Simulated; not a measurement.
Computed with DFT PBE, scalar-relativistic, plane waves, PAW. Cutoff 420 eV, Γ-centred meshes of about 0.25 Å⁻¹ or finer for metals and 0.3 Å⁻¹ for insulators (2π included), Gaussian smearing. No spin polarisation.

A search over trial structures of SrCl2 gave this relaxed cell.

```cif
data_structure
_symmetry_space_group_name_H-M 'Fm-3m'
_symmetry_Int_Tables_number 225
_cell_length_a 7.0393
_cell_length_b 7.0393
_cell_length_c 7.0393
_cell_angle_alpha 90.000
_cell_angle_beta 90.000
_cell_angle_gamma 90.000
_cell_volume 348.81
loop_
_atom_site_label
_atom_site_type_symbol
_atom_site_symmetry_multiplicity
_atom_site_Wyckoff_symbol
_atom_site_fract_x
_atom_site_fract_y
_atom_site_fract_z
_atom_site_occupancy
Sr1 Sr 4 b 0.50000 0.00000 0.00000 1
Cl1 Cl 8 c 0.25000 0.75000 0.75000 1
```

Question: Is it a true minimum?

Answer: As far as tested, yes. The phonons on a 2×2×2 q mesh of the computed 3-atom cell show no imaginary mode. After random moves of the atoms it relaxes back. The optical modes at Γ run from 126 to 171 cm⁻¹ without the long-range field that lifts LO modes in polar insulators, and the highest mode on the mesh lies at 201 cm⁻¹. The cell is of the fluorite type. Sr is surrounded by 8 Cl at 3.05 Å; Cl is surrounded by 4 Sr at 3.05 Å and 6 Cl at 3.52 Å. It has the structure into which a cell as deposited in COD relaxes.

Wall time of the runs, where recorded: PBE cell relaxation (3 runs, 3 atoms), 3.8 to 5.4 s each on one thread; PBE phonon run, 29 s on 3 threads. They ran on Arm Neoverse V1. Launch command of the longest: `dft run input.yaml --threads 3 --pin off --max-ram 7680MiB --backend cpu --events-out ev --progress --plain --runs-dir out`. This isn't a like-for-like benchmark. The hosts were shared, so the times are rough. The program was a development build.
